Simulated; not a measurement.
**ZrO2 under changes of volume**

One of the cells (11.730 Å³/atom); the others are scaled copies at fixed shape and fractional positions:

```xyz
12
Lattice="5.1487 0.0000 0.0000 0.0000 5.2023 0.0000 -0.8478 0.0000 5.2552" Properties=species:S:1:pos:R:3 pbc="T T T"
Zr    0.8210    2.3946    3.7259
Zr    3.0560    4.9958    4.1568
Zr    3.4799    2.8077    1.5293
Zr    1.2449    0.2065    1.0983
O    -0.3601    0.8766    4.4474
O     4.2372    3.4777    3.4353
O     4.6611    4.3257    0.8077
O     0.0637    1.7246    1.8199
O     1.4816    3.8710    5.1459
O     2.3954    1.2699    2.7369
O     2.8193    1.3313    0.1093
O     1.9055    3.9324    2.5183
```

| Quantity | Value |
| --- | --- |
| Program | unnamed code |
| Functional | PBE |
| Potentials or basis | built-in PAW |
| Cutoff | 420 eV (not typed: the program's choice for these potentials) |
| k mesh | 5 × 5 × 5 |
| Occupations | fermi-dirac, width 0.05 eV |
| Spin | no spin polarisation |

```tsv
volume (Å³/atom)	energy over the lowest point (meV/atom)	pressure (GPa)	gap on the mesh (eV)	largest force (eV/Å)
11.026	61.03	22.0	3.92	0.455
11.261	?	?	?	?
11.495	14.66	10.0	3.77	0.200
11.730	3.76	4.9	3.69	0.139
11.965	0.00	0.3	3.62	0.174
12.199	2.70	-3.9	3.55	0.257
12.434	11.19	-7.7	3.48	0.349
```

Problem. What does the run at 11.261 Å³/atom give?

Solution. Energy over the lowest point 33.45 meV/atom; pressure 15.7 GPa; gap on the mesh 3.84 eV; largest force 0.316 eV/Å.

Worked out: A Birch-Murnaghan fit of order 3 (a polynomial in V^(-2/3)) to the other rows has its minimum at 11.98 Å³/atom with B0 = V·E''(V) = 223 GPa and B' = 4.3 at fixed shape and positions, which overstates the stiffness. It gives 33.41 meV/atom at 11.261 Å³/atom, against the run's 33.45, and -dE/dV = 15.7 GPa, against 15.7. A straight line through the other rows of the gap, of slope -3.67 eV per unit of ln V, gives 3.84 eV, against the run's 3.84.

Energies are extrapolated to zero smearing.

Caveats: odd divisions of the mesh miss points on the zone boundary, where band edges often lie, so the gap on the mesh can be too wide.

A mesh can miss the band edges. Spin-orbit coupling on Zr is left out.

Run times: 7 timed runs behind this (PBE single point; inputs of 12 atoms) took 8.1 to 13 s of wall time each (median 9 s), on 2 threads of Arm Neoverse V2. Launch command: `dft run input.yaml --threads 2 --pin off --max-ram 5120MiB --backend cpu --events-out ev --progress --plain --runs-dir out`. The hosts were shared with other jobs. The program was a development build.
